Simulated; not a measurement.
A 6-atom cell of HgO (P3_221) from a materials database, relaxed with r2SCAN+rVV10. Space group P3_221 (No. 154), trigonal; conventional cell a = 3.567 Å, c = 8.743 Å, 16.06 Å³ an atom. Hg has 2 O at 2.04 Å; O has 2 Hg at 2.04 Å.

The axes x, y and z are those of this cell:
```yaml
crystal:
  lattice:
    - [3.56696, 0.00000, 0.00000]
    - [-1.78348, 3.08908, 0.00000]
    - [0.00000, 0.00000, 8.74301]
  atoms:
    - { symbol: Hg, position: [0.75841, 0.75841, 0.00000] }
    - { symbol: Hg, position: [0.24159, 0.00000, 0.66667] }
    - { symbol: Hg, position: [0.00000, 0.24159, 0.33333] }
    - { symbol: O, position: [0.46209, 0.46209, 0.50000] }
    - { symbol: O, position: [0.53791, 0.00000, 0.16667] }
    - { symbol: O, position: [0.00000, 0.53791, 0.83333] }
```

Unstrained: With HSE06 the valence top lies at k = (0, 0.203, -0.396) and the conduction bottom at Γ, 2.429 eV higher; the smallest vertical gap, at Γ–A (0.20 of the way from Γ), is 2.616 eV. Meshes: HSE06 6×6×2. Strains are changes of length per length. After each strain the atoms were relaxed again with r2SCAN+rVV10 in this cell and within any symmetry left, so distortions that break it or need a larger cell weren't tested; points keep the names that they have in the unstrained zone. (Simulation; spin polarisation is off.)

Q: Apply uniaxial -0.58 % along z, other directions held. How far does the gap move, against the unstrained cell?

A: HSE06: the gap goes from 2.429 to 2.397 eV (-0.032 eV); the edges go from (0, 0.203, -0.396) → Γ to (0, 0.203, -0.391) → Γ.

Q: Estimate what isotropic +2.3 % on every length does to the gap.

A: HSE06: the gap goes from 2.429 to 2.681 eV (+0.252 eV); the edges go from (0, 0.203, -0.396) → Γ to (0, 0.193, -0.411) → Γ.

Q: Estimate what uniaxial +4.0 % along y, other directions held does to the gap.

A: HSE06: the gap goes from 2.429 to 2.562 eV (+0.133 eV); the edges go from (0, 0.203, -0.396) → Γ to (0, 0.198, -0.417) → Γ.

Spin-orbit coupling is left out; in compounds of Pb, Bi, Tl or Hg it can lower a gap by up to about 1 eV, split its edges or invert the bands.

Where an edge lies off the special points, it is a point of the mesh or the k point where a search put PBE's edge or least direct gap, reused for the other functionals, whose own edges may lie a little apart.

Coordinates of k points refer to the reciprocal vectors of the primitive cell of the runs.

The meshes of the hybrids are coarse, so their gaps aren't converged to the digits shown.

Timing: 4 timed runs behind this (HSE06 single point; inputs of 6 atoms) took 72 s to 1.8 min of wall time each, on 4 threads of Arm Neoverse V2. Launch command: `dft run input.yaml --threads 4 --pin off --max-ram 4608MiB --backend cpu --events-out ev --progress --plain --runs-dir out`. The hosts were shared, and the program was a development build.
